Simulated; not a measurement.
# BeSe (F-43m): a single-point run

Wanted: a converged single-point run for BeSe (F-43m), and a check of what comes out. The structure is shown as the input types it.

Program: an electronic-structure code. Level of theory: DFT PBE, scalar-relativistic, plane waves, PAW. These are calculated values, not measurements.

## 1. Starting point

The structure is cubic, space group F-43m (No. 216). Conventional cell: a = 5.070 Å, b = 5.070 Å, c = 5.070 Å, α = 90.00°, β = 90.00°, γ = 90.00°. Be (site symmetry -43m) has 4 Se at 2.20 Å in its first shell of neighbours. Se (site symmetry -43m) is surrounded by 4 Be at 2.20 Å.

As a file:

```xyz
2
Lattice="0.0000 2.5350 2.5350 2.5350 0.0000 2.5350 2.5350 2.5350 0.0000" Properties=species:S:1:pos:R:3 pbc="T T T"
Be    0.0000    0.0000    0.0000
Se    3.8025    3.8025    3.8025
```

## 2. Input and run

Contents of input.yaml:

```yaml
crystal:
  lattice:
    - [0.0, 2.535001018, 2.535001018]
    - [2.535001018, 0.0, 2.535001018]
    - [2.535001018, 2.535001018, 0.0]
  atoms:
    - { symbol: Be, position: [0.0, 0.0, 0.0] }
    - { symbol: Se, position: [0.75, 0.75, 0.75] }
basis:
  ecutwfc: 420
  ecutrho_ratio: 4
kpoints:
  mp_grid: { grid: [8, 8, 8] }
hamiltonian:
  xc: pbe
scf:
  occupations: { method: methfessel_paxton, width: 5.0 }
  max_iter: 60
output:
  forces: true
  stress: true
```

Launch:

```console
$ dft run input.yaml --threads 4 --pin off --max-ram 8192MiB --backend cpu --events-out ev --progress --plain --runs-dir out
```

**Question.** How will this run end, and is anything wrong with its input?

This run ends as converged. That alone doesn't make the input a sound one.

The suspect setting: scf.occupations.method is methfessel_paxton; scf.occupations.width is 5.0. The width is far wider than usual, so occupations near the Fermi level are blurred and the entropy term grows.

Run again and compare: set scf.occupations.method to gaussian and scf.occupations.width to 0.05.

Of two timed runs behind this (inputs of 2 atoms), the shorter took 0.51 s of wall time and the longer 0.66 s, on 4 threads of Arm Neoverse V1. Among them: PBE single point, 0.51 s. The hosts were shared, and the program was a development build.
